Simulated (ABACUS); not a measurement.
ZrGeS:

```
CELL_PARAMETERS angstrom
3.62600 0.00000 0.00000
0.00000 3.62600 0.00000
0.00000 0.00000 8.01900
ATOMIC_POSITIONS crystal
Zr 0.50000 0.00000 0.72400
Zr 0.00000 0.50000 0.27600
Ge 0.50000 0.50000 0.00000
Ge 0.00000 0.00000 0.00000
S 0.50000 0.00000 0.37800
S 0.00000 0.50000 0.62200
```

```yaml
Program: ABACUS 3.10.1
Task: single point
Functional: PBE
Potentials_or_basis: PseudoDojo NC SR 0.4.1 PBE standard
Cutoff: 1075 eV
Density_cutoff: 4299 eV
Basis: plane waves
k_mesh: 7 × 7 × 4
Occupations: fermi-dirac, width 0.05 eV
Spin: no spin polarisation
```

On this cell: pressure 2.9 GPa; largest force 0.122 eV/Å; band gap on the k mesh none (metal or under the smearing width).

The same run follows on a disturbed copy (atoms moved at random, drawn with an rms of 0.05 Å):

```xyz
6
Lattice="3.6260 0.0000 0.0000 0.0000 3.6260 0.0000 0.0000 0.0000 8.0190" Properties=species:S:1:pos:R:3 pbc="T T T"
Zr    1.8129    0.0046    5.7676
Zr    0.0001    1.7974    2.1929
Ge    1.8043    1.7995   -0.0278
Ge   -0.0112    0.0580    0.0218
S     1.8263    0.0142    3.0766
S     0.0127    1.7801    5.0103
```

What does the disturbed cell give?

The energy (extrapolated to zero smearing) moves by +11.2 meV/atom; pressure 3.1 GPa; largest force 0.711 eV/Å; band gap on the k mesh none (metal or under the smearing width).

Forces on the atoms (eV/Å):
```
Zr   0.045 -0.262  0.638
Zr   0.039  0.369  0.535
Ge   0.013  0.445  0.026
Ge   0.043 -0.636 -0.316
S   -0.066 -0.245 -0.448
S   -0.074  0.328 -0.436
```

Stress tensor (GPa, compression positive):
```
 2.78 -0.02  0.00
-0.02  3.25  0.32
 0.00  0.32  3.26
```

Caveats: there are fewer bands than atomic start orbitals, so a level may be missed at k points of high symmetry.

Cost: of two timed runs behind this (PBE single point; inputs of 6 atoms), the shorter took 46 s of wall time and the longer 3 min, on 4 MPI ranks of Intel Xeon Platinum 8488C (Sapphire Rapids). Launch command: `OMP_NUM_THREADS=1 mpirun -np 4 abacus > log`. The hosts were shared with other jobs, which can slow a run.
